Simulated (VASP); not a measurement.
# TiNi (P2_1/m) in VASP: single point with r2SCAN

Aim: the single point of TiNi with r2SCAN.

Program: VASP 6.6.1. These are calculated values, not measurements. Logs are shortened: lines on timing, memory, paths and dates and some standing lists are left out, and cuts for length are marked.

**1. Starting point**

The structure is monoclinic, space group P2_1/m (No. 11). Conventional cell: a = 2.892 Å, b = 3.967 Å, c = 4.826 Å, α = 90.00°, β = 105.23°, γ = 90.00°. Around Ti (site symmetry m) lie 7 Ni at 2.50 to 2.57 Å. Ni (site symmetry m) has 7 Ti at 2.50 to 2.57 Å and 2 Ni at 2.54 Å as nearest neighbours.

The cell is a database's computed one.

**2. Single point, r2SCAN, collinear spin, typed start**

The input, POSCAR:

```
TiNi
1.0
    2.8916866400      0.0000000000      0.0000000000
    0.0000000000      3.9669603500      0.0000000000
   -1.2676319200      0.0000000000      4.6561554300
Ti Ni
2 2
Direct
    0.6304520100      0.7500000000      0.7829262000
    0.3695479900      0.2500000000      0.2170738000
    0.9233778500      0.7500000000      0.3288977600
    0.0766221500      0.2500000000      0.6711022400
```

The input, INCAR.step1:

```
SYSTEM = TiNi
PREC = Accurate
ENCUT = 520
ISMEAR = 0
SIGMA = 0.1
LREAL = .False.
LASPH = .True.
NELM = 150
ISPIN = 2
MAGMOM = 0 0 1 1
LMAXMIX = 4
NBANDS = 34
GGA = PE
ALGO = Normal
EDIFF = 1E-4
LWAVE = .True.
LCHARG = .False.
```

The input, INCAR.step2:

```
SYSTEM = TiNi
PREC = Accurate
ENCUT = 520
EDIFF = 1E-6
ISMEAR = 0
SIGMA = 0.1
LREAL = .False.
LASPH = .True.
NELM = 150
ALGO = Normal
ISIF = 2
LWAVE = .False.
LCHARG = .False.
ISPIN = 2
MAGMOM = 0 0 1 1
LORBIT = 11
LMAXMIX = 4
METAGGA = R2SCAN
LMIXTAU = .True.
NBANDS = 34
ISTART = 1
```

The input, KPOINTS:

```
Automatic mesh
0
Gamma
  6 4 4
  0 0 0
```

Potentials or basis: VASP PAW PBE potentials, release 64 (Ti_sv, Ni).

On the command line:

```
$ cat potpaw_PBE.64/Ti_sv/POTCAR potpaw_PBE.64/Ni/POTCAR > POTCAR
$ cp INCAR.step1 INCAR
$ mpirun -np 1 vasp_std > vasp.out
$ cp INCAR.step2 INCAR
$ mpirun -np 1 vasp_std > vasp.out
```

OUTCAR:

```text
SYSTEM = TiNi
   PREC = Accurate
   ENCUT = 520
   EDIFF = 1E-6
   ISMEAR = 0
   LREAL = .False.
   LASPH = .True.
   NELM = 150
   ISIF = 2
   ISPIN = 2
   LORBIT = 11
   METAGGA = R2SCAN
   ISTART = 1

 ion  position               nearest neighbor table
   1  0.630  0.750  0.783-   4 2.50   4 2.50   4 2.52   4 2.52   3 2.55   3 2.55   3 2.57
   2  0.370  0.250  0.217-   3 2.50   3 2.50   3 2.52   3 2.52   4 2.55   4 2.55   4 2.57
   3  0.923  0.750  0.329-   2 2.50   2 2.50   2 2.52   2 2.52   4 2.54   4 2.54   1 2.55   1 2.55
                             1 2.57
   4  0.077  0.250  0.671-   1 2.50   1 2.50   1 2.52   1 2.52   3 2.54   3 2.54   2 2.55   2 2.55
                             2 2.57

  LATTYP: Found a simple monoclinic cell.
 ALAT       =     2.8916866400
 B/A-ratio  =     1.3718500114
 C/A-ratio  =     1.6687931325
 COS(beta)  =    -0.2626875162

  Lattice vectors:

 A1 = (   2.8916866400,   0.0000000000,   0.0000000000)
 A2 = (   0.0000000000,   3.9669603500,   0.0000000000)
 A3 = (  -1.2676319200,   0.0000000000,   4.6561554300)

Analysis of symmetry for initial positions (statically):
=====================================================================
 Subroutine PRICEL returns:
 Original cell was already a primitive cell.

 Routine SETGRP: Setting up the symmetry group for a
 simple monoclinic supercell.

 Subroutine GETGRP returns: Found  4 space group operations
 (whereof  2 operations were pure point group operations)
 out of a pool of  4 trial point group operations.

The static configuration has the point symmetry S_2 .
 The point group associated with its full space group is C_2h.

Analysis of symmetry for dynamics (positions and initial velocities):
=====================================================================
 Subroutine PRICEL returns:
 Original cell was already a primitive cell.

 Routine SETGRP: Setting up the symmetry group for a
 simple monoclinic supercell.

 Subroutine GETGRP returns: Found  4 space group operations
 (whereof  2 operations were pure point group operations)
 out of a pool of  4 trial point group operations.

The dynamic configuration has the point symmetry S_2 .
 The point group associated with its full space group is C_2h.

Analysis of structural, dynamic, and magnetic symmetry:
=====================================================================
 Subroutine PRICEL returns:
 Original cell was already a primitive cell.

 Routine SETGRP: Setting up the symmetry group for a
 simple monoclinic supercell.

 Subroutine GETGRP returns: Found  4 space group operations
 (whereof  2 operations were pure point group operations)
 out of a pool of  4 trial point group operations.

The overall configuration has the point symmetry S_2 .
 The point group associated with its full space group is C_2h.

 Subroutine INISYM returns: Found  4 space group operations
 (whereof  2 operations are pure point group operations),
 and found     1 'primitive' translations

----------------------------------------------------------------------------------------

                                     Primitive cell

  volume of cell :      53.4117

  direct lattice vectors                    reciprocal lattice vectors
     2.891686640  0.000000000  0.000000000     0.345818937  0.000000000  0.094148731
     0.000000000  3.966960350  0.000000000     0.000000000  0.252082177  0.000000000
    -1.267631920  0.000000000  4.656155430     0.000000000  0.000000000  0.214769463

  length of vectors
     2.891686640  3.966960350  4.825626806     0.358405804  0.252082177  0.214769463

  position of ions in fractional coordinates (direct lattice)
     0.630452010  0.750000000  0.782926200
     0.369547990  0.250000000  0.217073800
     0.923377850  0.750000000  0.328897760
     0.076622150  0.250000000  0.671102240

  ion indices of the primitive-cell ions
   primitive index   ion index
                 1           1
                 2           2
                 3           3
                 4           4

----------------------------------------------------------------------------------------

 KPOINTS: Automatic mesh
[... 26 lines left out ...]
  0.166667  0.000000  0.000000      2.000000
  0.333333  0.000000  0.000000      2.000000
  0.500000  0.000000  0.000000      1.000000
  0.000000  0.250000  0.000000      2.000000
  0.166667  0.250000  0.000000      4.000000
[... 16 lines left out ...]
 -0.333333  0.250000  0.250000      4.000000
 -0.166667  0.250000  0.250000      4.000000
 [... further k-points ...]
   k-points           NKPTS =     42   k-points in BZ     NKDIM =     42   number of bands    NBANDS=     34
   number of dos      NEDOS =    301   number of ions     NIONS =      4
   total plane-waves  NPLWV =  25920
   dimension x,y,z NGX =    24 NGY =   30 NGZ =   36
   dimension x,y,z NGXF=    48 NGYF=   60 NGZF=   72
   ions per type =               2   2
   NGX,Y,Z   is equivalent  to a cutoff of  13.80, 12.57, 12.40 a.u.
   NGXF,Y,Z  is equivalent  to a cutoff of  27.60, 25.14, 24.80 a.u.
 SYSTEM =  TiNi
   PREC   = accura    normal or accurate (medium, high low for compatibility)
   ISTART =      1    job   : 0-new  1-cont  2-samecut
   ICHARG =      0    charge: 1-file 2-atom 10-const
   ISPIN  =      2    spin polarized calculation?
   LNONCOLLINEAR =      F non collinear calculations
   LSORBIT =      F    spin-orbit coupling
   LASPH  =      T    aspherical Exc in radial PAW
   ENCUT  =  520.0 eV  38.22 Ry    6.18 a.u.   5.38  7.38  8.97*2*pi/ulx,y,z
   NELM   =    150;   NELMIN=  2; NELMDL=  0     # of ELM steps
   EDIFF  = 0.1E-05   stopping-criterion for ELM
   LREAL  =      F    real-space projection
   EDIFFG = 0.1E-04   stopping-criterion for IOM
   NSW    =      0    number of steps for IOM
   IBRION =     -1    ionic relax: 0-MD 1-quasi-New 2-CG
   NFREE  =      0    steps in history (QN), initial steepest desc. (CG)
   ISIF   =      2    stress and relaxation
   ISYM   =      2    0-nonsym 1-usesym 2-fastsym
   POTIM  = 0.5000    time-step for ionic-motion
   TEBEG  =    0.0;   TEEND  =   0.0 temperature during run
   PSTRESS=    0.0 pullay stress
   NELECT =      44.0000    total number of electrons
   NUPDOWN=      -1.0000    fix difference up-down
   EMIN   =  10.00;   EMAX   =-10.00  energy-range for DOS
   EFERMI =   0.00;   METHOD = LEGACY
   ISMEAR =     0;   SIGMA  =   0.10  broadening in eV -4-tet -1-fermi 0-gaus
   EFERMI_NEDOS =   21; number of points for ismear=-14 and -15
   IALGO  =     38    algorithm
   IMIX   =      4    mixing-type and parameters
     AMIX     =   0.40;   BMIX     =  1.00
     AMIX_MAG =   1.60;   BMIX_MAG =  1.00
  volume/ion in A,a.u.               =      13.35        90.11
  Fermi-wavevector in a.u.,A,eV,Ry     =   1.534665  2.900096 32.044388  2.355196
  Thomas-Fermi vector in A             =   2.641561
   LORBIT       =     11    0 simple, 1 ext, 2 COOP (PROOUT), +10 PAW based schemes
   METAGGA = R2SCAN    functional components
   LHFCALC =     F    Hartree Fock is set to
   AEXX    =    0.0000 exact exchange contribution
   IVDW    =     0    specifies the selected vdW correction
   LEPSILON=     F    determine dielectric tensor
   LRPA    =     F    only Hartree local field effects (RPA)
 spin polarized calculation
 Gauss-broadening in eV      SIGMA  =   0.10
  energy-cutoff  :      520.00
  volume of cell :       53.41
 maximum number of plane-waves:      1450
 NGX is ok and might be reduce to    24
   NGX = 11   NGY = 15   NGZ = 17

 number of electron      43.9999975 magnetization      -0.0000001

 number of electron      43.9999975 magnetization       0.0000002

 Free energy of the ion-electron system (eV)
  ---------------------------------------------------
  ext. energy  EPLUGINS =         0.00000000
  ---------------------------------------------------
  free energy    TOTEN  =       -51.43089531 eV

  energy without entropy =      -51.42176646  energy(sigma->0) =      -51.42633088

 E-fermi :   9.4842     XC(G=0): -13.5071

 val. band max:        9.4572380441   @ k =   0.3333   0.0000   0.2500
 cond. band min:       9.5082536821   @ k =  -0.1667   0.0000   0.2500
 fundamental gap:      0.0510156380
 Fermi energy:         9.4841511701

 spin component 1

 k-point     1 :       0.0000    0.0000    0.0000
  band No.  band energies     occupation
      1     -49.9394      1.00000
      2     -49.9004      1.00000
      3     -25.2143      1.00000
      4     -25.1736      1.00000
      5     -25.0743      1.00000
      6     -24.9893      1.00000
[... 877 lines left out ...]
     33      18.1185      0.00000
     34      19.5836      0.00000

 [... further k-points ...]

 spin component 2

 k-point     1 :       0.0000    0.0000    0.0000
  band No.  band energies     occupation
      1     -49.9394      1.00000
      2     -49.9004      1.00000
      3     -25.2143      1.00000
      4     -25.1736      1.00000
      5     -25.0743      1.00000
      6     -24.9893      1.00000
[... 877 lines left out ...]
     33      18.1185      0.00000
     34      19.5836      0.00000

 [... further k-points ...]

------------------------ aborting loop because EDIFF is reached ----------------------------------------

  FORCE on cell =-STRESS in cart. coord.  units (eV):
  Direction    XX          YY          ZZ          XY          YZ          ZX
  --------------------------------------------------------------------------------------
  -------------------------------------------------------------------------------------
  Total        0.8764962      0.6696732      1.1652602      0.0000000      0.0000000     -0.0367307
  in kB       26.2920275     20.0880123     34.9540045      0.0000000      0.0000000     -1.1018016
  external PRESSURE =      27.1113481 kB  Pullay stress =       0.0000000 kB

 VOLUME and BASIS-vectors are now :
 -----------------------------------------------------------------------------
  energy-cutoff  :      520.00
  volume of cell :       53.41
      direct lattice vectors                 reciprocal lattice vectors
     2.891686640  0.000000000  0.000000000     0.345818937  0.000000000  0.094148731
     0.000000000  3.966960350  0.000000000     0.000000000  0.252082177  0.000000000
    -1.267631920  0.000000000  4.656155430     0.000000000  0.000000000  0.214769463

 POSITION                                       TOTAL-FORCE (eV/Angst)
 -----------------------------------------------------------------------------------
      0.83061      2.97522      3.64543        -0.013786      0.000000      0.094819
      0.79345      0.99174      1.01073         0.013786     -0.000000     -0.094819
      2.25320      2.97522      1.53140        -0.006945     -0.000000     -0.038039
     -0.62914      0.99174      3.12476         0.006945      0.000000      0.038039
 -----------------------------------------------------------------------------------
    total drift:                                0.000000      0.000000      0.000000

  FREE ENERGIE OF THE ION-ELECTRON SYSTEM (eV)
  ---------------------------------------------------
  free  energy   TOTEN  =       -51.4308953084 eV

  energy  without entropy=      -51.4217664564  energy(sigma->0) =      -51.42633088

 total charge

# of ion       s       p       d       tot
------------------------------------------
    1        2.237   6.172   1.826  10.235
    2        2.237   6.172   1.826  10.235
    3        0.626   0.580   8.330   9.536
    4        0.626   0.580   8.330   9.536
--------------------------------------------------
tot          5.725  13.504  20.313  39.543

 magnetization (x)

# of ion       s       p       d       tot
------------------------------------------
    1       -0.000   0.000   0.000   0.000
    2       -0.000   0.000   0.000   0.000
    3        0.000   0.000  -0.000  -0.000
    4        0.000   0.000  -0.000  -0.000
--------------------------------------------------
tot          0.000   0.000  -0.000   0.000
```

Run time: 4.5 min. Hardware: 1 thread of Intel Xeon 6975P-C (Granite Rapids), shared host; peak memory 0.27 GiB.

What came out:

| Property | Result |
| --- | --- |
| Free energy | -51.4309 eV |
| Pressure | 2.7 GPa |
| Largest force | 0.096 eV/Å |
| Band gap on the k mesh | none (metal or under the smearing width) |
| Net moment | 0.00 μB per cell |
| Valence electrons inside the program's atomic spheres | Ti 10.23; Ni 9.54 |

Forces in eV/Å, atoms in the order of the input:
```
Ti  -0.014  0.000  0.095
Ti   0.014  0.000 -0.095
Ni  -0.007  0.000 -0.038
Ni   0.007  0.000  0.038
```

Caveat: the k mesh is coarse (spacing up to 0.40 Å⁻¹), so the values aren't converged; the PAW data sets were made with another functional, which shifts forces and pressure a little.
